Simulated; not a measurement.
Input of a run:

The input input.yaml:

```yaml
crystal:
  lattice:
    - [4.160937, 0.0, 0.0]
    - [0.0, 4.160937, 0.0]
    - [0.0, 0.0, 3.887643]
  atoms:
    - { symbol: Cu, position: [0.5, 0.0, 0.5] }
    - { symbol: Cu, position: [0.0, 0.5, 0.5] }
    - { symbol: Cu, position: [0.0, 0.0, 0.0] }
    - { symbol: O, position: [0.0, 0.0, 0.5] }
    - { symbol: O, position: [0.5, 0.0, 0.0] }
    - { symbol: O, position: [0.0, 0.5, 0.0] }
hamiltonian:
  xc: blyp
  pseudopotentials: { kind: paw }
kpoints:
  mp_grid: { grid: [7, 7, 7] }
scf:
  occupations: { method: fermi_dirac, width: 0.05 }
  n_extra_bands: 15
output:
  forces: true
  stress: true
  eigenvalues: true
  dos: { projected: true, de: 0.05, nscf_kmesh: { grid: [11, 11, 11] } }
```

Potentials or basis: built-in PAW.

Run with:

```bash
$ dft run input.yaml --threads 2 --pin off --max-ram 5632MiB --backend cpu --events-out ev --progress --plain --runs-dir out
```

Task: What does it give for the band gap on the k mesh?

Result: None (metal or under the smearing width).

Task: What does it give for the pressure?

Result: 7.5 GPa.

Task: Estimate the density of states at the Fermi level.

Result: 3.84 states/eV per cell.

Stress tensor (GPa, compression positive):
```
7.37 0.00 0.00
0.00 7.37 0.00
0.00 0.00 7.92
```

Caveat: the pressure holds a Pulay correction of +0.8 GPa for the finite cutoff; an odd number of electrons without spin polarisation forces a metal; a magnetic or distorted state may lie lower; the run has no spin polarisation; semilocal functionals often make such compounds metallic where correlation or magnetic order opens a gap, which also shifts bond lengths; the PAW data sets come from PBE, with cores solved anew for the run's functional, which leaves a small shift of forces and pressure. With open d or f shells a metallic result of BLYP can be an artefact of self-interaction; +U or a hybrid may open a gap.

Timing: the run behind this (6 atoms in its input) took 12 s (wall time) on 2 threads of Arm Neoverse V2, with a peak memory of 0.45 GiB. The host was shared, and the program was a development build.
